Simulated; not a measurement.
## Band alignment of van der Waals layers

Plane-wave DFT, PBE (D3 dispersion in the geometry where needed), scalar-relativistic PAW potentials, cutoff 420 eV, no spin-orbit coupling; no spin polarisation. Each layer was relaxed alone in vacuum; layers built from a prototype may never have been made or may have a lower form. Levels count down from the vacuum level.

```csv
layer,valence top (eV),conduction bottom (eV)
"HfS₂ (P-3m1 as a slab, built from a prototype)",6.34,5.13
"ZnS (P4/nmm as a slab, built from a prototype)",6.59,3.66
NiO₂ (P-3m1 as a slab),8.11,6.79
SnS₂ (P-3m1 as a slab),6.77,5.19
```

Line the vacuum levels up. What type is each pair, where do electrons and holes collect, and what gap is left across the pair?

| pair | type | electrons | holes | highest valence top to lowest conduction bottom (eV) |
| --- | --- | --- | --- | --- |
| HfS₂ / ZnS | I (straddling) | HfS₂ | HfS₂ | 1.21 |
| HfS₂ / NiO₂ | III (broken) | NiO₂ | HfS₂ | -0.45 |
| HfS₂ / SnS₂ | II (staggered), close call | SnS₂ | HfS₂ | 1.15 |
| ZnS / NiO₂ | III (broken) | NiO₂ | ZnS | -0.20 |
| ZnS / SnS₂ | II (staggered), close call | SnS₂ | ZnS | 1.40 |
| NiO₂ / SnS₂ | III (broken), close call | NiO₂ | SnS₂ | -0.02 |

Electrons fall to the conduction band that lies deepest under vacuum, holes rise to the shallowest valence band. Type II parts the carriers (detectors, tunnel transistors once the gap left is small), type I gathers them (emitters), and in type III charge moves over until a dipole builds up, so the rule fails there. It holds best for weak coupling; no stack was computed, and quasiparticle corrections widen the gap of a free layer by about 1 eV or more. That can turn type III into II. A close call has an offset or a gap across the pair under 0.1 eV in size, or puts a carrier in the layer whose edges move out most (as a rule the one with the wider gap) by a margin that the corrections can undo; such pairs can change type.

Spin-orbit coupling, left out, can lift the valence top by a tenth of an eV or more in selenides, tellurides and layers of other heavy elements.

Cost: about 3.5 core-minutes for the runs cited, on AMD EPYC 7R43 (Zen 3), Arm Neoverse V2, Intel Xeon 6975P-C (Granite Rapids) (shared hosts).